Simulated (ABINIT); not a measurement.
A run of ABINIT 10.8.3 (patched build) is set up as follows.

File run.abi:

```
ndtset 2

pp_dirpath "./"
pseudos "Hg_sc.hgh, S.hgh"

acell 7.8192648251 7.8192648251 7.8192648251
rprim
     0.0000000000     0.7071067812     0.7071067812
     0.7071067812     0.0000000000     0.7071067812
     0.7071067812     0.7071067812     0.0000000000
ntypat 2
znucl 80 16
natom 2
typat 1 2
xcart
     0.0000000000     0.0000000000     0.0000000000
     4.3887750000     4.3887750000     4.3887750000 Angstrom

ecut 761.918815 eV

ixc 7

occopt 3
tsmear 0.05 eV

nstep 100

iomode 3
prtwf 0
prteig 0
prtebands 0
enunit 1
prtden1 1

kptopt1 1
ngkpt1 8 8 8
nshiftk1 1
shiftk1 0.0 0.0 0.0
nband1 13
tolvrs1 1.0e-10

iscf2 -2
getden2 1
nband2 17
nbdbuf2 2
tolwfr2 1.0e-12
kptopt2 -9
ndivsm2 5
prteig2 1
prtvol2 -3
kptbounds2
     0.0000000000     0.0000000000     0.0000000000
     0.5000000000     0.0000000000     0.5000000000
     0.5000000000     0.2500000000     0.7500000000
     0.3750000000     0.3750000000     0.7500000000
     0.0000000000     0.0000000000     0.0000000000
     0.5000000000     0.5000000000     0.5000000000
     0.6250000000     0.2500000000     0.6250000000
     0.5000000000     0.2500000000     0.7500000000
     0.5000000000     0.5000000000     0.5000000000
     0.3750000000     0.3750000000     0.7500000000
```

Potentials or basis: HGH LDA semicore.

The run is started by

```bash
$ abinit run.abi > log 2>&1
```

**Question.** Estimate the band gap on the k mesh.

**Answer.** None (metal or under the smearing width).

**Question.** What does it give for the pressure?

**Answer.** -1.5 GPa.

Levels at the corners of the path, in eV from the Fermi level:
| point | band 6 | band 7 | band 8 | band 9 | band 10 | band 11 | band 12 | band 13 |
| --- | --- | --- | --- | --- | --- | --- | --- | --- |
| Γ | -6.32 | -0.75 | -0.06 | -0.06 | -0.06 | 5.71 | 5.71 | 5.71 |
| X | -5.90 | -5.04 | -2.46 | -2.46 | 3.02 | 3.12 | 8.17 | 9.89 |
| W | -5.54 | -5.33 | -2.98 | -2.45 | 3.64 | 5.06 | 6.43 | 7.56 |
| K | -5.69 | -5.28 | -3.03 | -2.00 | 3.10 | 4.45 | 7.80 | 8.27 |
| Γ | -6.32 | -0.75 | -0.06 | -0.06 | -0.06 | 5.71 | 5.71 | 5.71 |
| L | -5.92 | -5.71 | -1.06 | -1.06 | 1.32 | 6.50 | 6.50 | 6.62 |
| U | -5.69 | -5.28 | -3.03 | -2.00 | 3.10 | 4.45 | 7.80 | 8.27 |
| W | -5.54 | -5.33 | -2.98 | -2.45 | 3.64 | 5.06 | 6.43 | 7.56 |
| L | -5.92 | -5.71 | -1.06 | -1.06 | 1.32 | 6.50 | 6.50 | 6.62 |
| K | -5.69 | -5.28 | -3.03 | -2.00 | 3.10 | 4.45 | 7.80 | 8.27 |

Caveat: spin-orbit coupling is left out, which moves the levels of the heavy elements; HGH potentials are hard and often keep d shells in the core, so these values are rough.

Cost: the LDA band structure behind this (2 atoms in its input) took 85 s (wall time) on one thread of Arm Neoverse V1. The host was shared, so the time is rough.
